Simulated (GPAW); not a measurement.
Runs of GPAW 26.7.0 on Hf. It takes space group Fm-3m (No. 225, cubic). Conventional cell: a = 4.440 Å, b = 4.440 Å, c = 4.440 Å, α = 90.00°, β = 90.00°, γ = 90.00°. Hf (site symmetry m-3m) is surrounded by 12 Hf at 3.14 Å. This isn't the form of Hf at room conditions, which is hcp.

```tsv
task	level	potentials or basis	spin	U	cell	smearing	smearing order	U projector left unscaled	k mesh for the DOS	dos width	gap on the mesh (eV)	pressure (GPa)	moment (μB)
single point	PBEsol+U	PAW data sets generated in the run's folder for this functional, pw	off	Hf d U = 4.5 eV	cell strained at random at fixed volume	methfessel-paxton 0.2 eV	1	-	-	-	none	18.4	-
single point	rSCAN	GPAW PAW data sets (gpaw-data 1.2.1), pw	collinear, random start	-	as given	fermi-dirac 0.05 eV	-	-	-	-	none	(b)	0.00
single point	r4SCAN	GPAW PAW data sets (gpaw-data 1.2.1), pw	off	-	as given	fermi-dirac 0.05 eV	-	-	-	-	none	(a)	-
density of states	r2SCAN+U	GPAW PAW data sets (gpaw-data 1.2.1), pw	off	Hf d U = 1 eV	as given	fermi-dirac 0.05 eV	-	no	15 × 15 × 15	0.1 eV	none	7.6	-
electron localisation function	SCAN+U	GPAW PAW data sets (gpaw-data 1.2.1), pw	collinear, ferromagnetic start	Hf d U = 8 eV	as given	fermi-dirac 0.05 eV	-	no	-	-	none	34.8	0.50
electrostatic potential	PBEsol+D4+U	PAW data sets generated in the run's folder for this functional, pw	off	Hf d U = 6.2 eV	cell strained at random at fixed volume	methfessel-paxton 0.1 eV	1	-	-	-	none	25.2	-
single point	PBEsol	PAW data sets generated in the run's folder for this functional, pw	off	-	as given	gaussian 0.02 eV	-	-	-	-	none	-1.4	-
```

Alike in all rows: k mesh 10 × 10 × 10; cutoff (eV) 600.

Fill in the values left out.

(a) -0.3; (b) 2.6.

Caveats: the U is typed as a test and isn't derived for this compound (some runs); the PAW data sets were made with another functional, which shifts forces and pressure a little (some runs); U without spin polarisation on a metal has little footing (some runs); this smearing can pin the Fermi level at a band edge (some runs); the pressure on the cell as given is tens of GPa (some runs); pairwise dispersion overbinds metals, which lowers pressure and volume (some runs).

A k mesh can miss the band edges, and the runs leave out spin-orbit coupling on Hf.

A gap of «none» marks a metal or a gap under the smearing width.

Not every run made on this cell is shown here.

Run times: 7 timed runs behind this took 10 s to 2.4 min of wall time each (median 69 s), on one thread of Arm Neoverse V1 or Arm Neoverse V2. Among them: PBEsol single point, 10 s; rSCAN single point, 64 s; r4SCAN single point, 69 s; PBEsol+U single point, 82 s. Each time covers all that its run computed. The hosts were shared with other jobs, which can slow a run.
